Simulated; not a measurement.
SO3: field gradients at two levels of theory

Cell: a structure deposited in the COD, ions relaxed with PBE at fixed cell.

```cif
data_SO3
_symmetry_space_group_name_H-M 'P2_1/c'
_symmetry_Int_Tables_number 14
_cell_length_a 6.2000
_cell_length_b 4.0600
_cell_length_c 9.3100
_cell_angle_alpha 90.000
_cell_angle_beta 109.830
_cell_angle_gamma 90.000
loop_
_atom_site_label
_atom_site_type_symbol
_atom_site_symmetry_multiplicity
_atom_site_Wyckoff_symbol
_atom_site_fract_x
_atom_site_fract_y
_atom_site_fract_z
S S 4 e 0.1794 0.0343 0.2932
O5 O 4 e 0.0035 0.2843 0.1675
O9 O 4 e 0.2852 0.2029 0.4333
O13 O 4 e 0.2944 0.8654 0.2066
```

One atom of each set is listed.

First run. Computed with an electronic-structure code: DFT, PBE, plane waves and PAW, scalar-relativistic, 420 eV cutoff, Γ-centred 4×5×3 k-points, Fermi–Dirac smearing 0.02 eV.

| site | V_zz (10²¹ V/m²) | η |
| --- | --- | --- |
| S | -9.55 | 0.40 |
| O5 | 17.02 | 0.70 |
| O9 | 11.72 | 0.12 |
| O13 | 11.72 | 0.11 |

Second run. The same atoms and settings, except that the functional is r2SCAN and the cutoff is 500 eV.

Question: Given the first result, estimate the second.

Answer: 

| site | V_zz | η | change of V_zz |
| --- | --- | --- | --- |
| S | -10.38 | 0.41 | -0.83 |
| O5 | 17.61 | 0.71 | +0.59 |
| O9 | 12.19 | 0.12 | +0.47 |
| O13 | 12.20 | 0.11 | +0.48 |

The largest change of V_zz is on S, from -9.55 to -10.38. In per cent, |V_zz| changes by +9 on S, +3 to +4 on O (all sites that start above 0.5).

For the second run: At this cell the principal stresses reach 5 GPa in size with r2SCAN, which can matter for small gradients. The largest force is 0.9 eV/Å, so the atoms aren't at the calculated equilibrium and relaxing them would move these values.

Cost: of two timed runs behind this (inputs of 16 atoms), the shorter took 57 s of wall time and the longer 2.4 min, on one thread of Arm Neoverse V1. Launch command: `dft run input.yaml --threads 1 --pin off --max-ram 3072MiB --backend cpu --events-out ev --progress --plain --runs-dir out`. The hosts were shared with other jobs. The program was a development build.
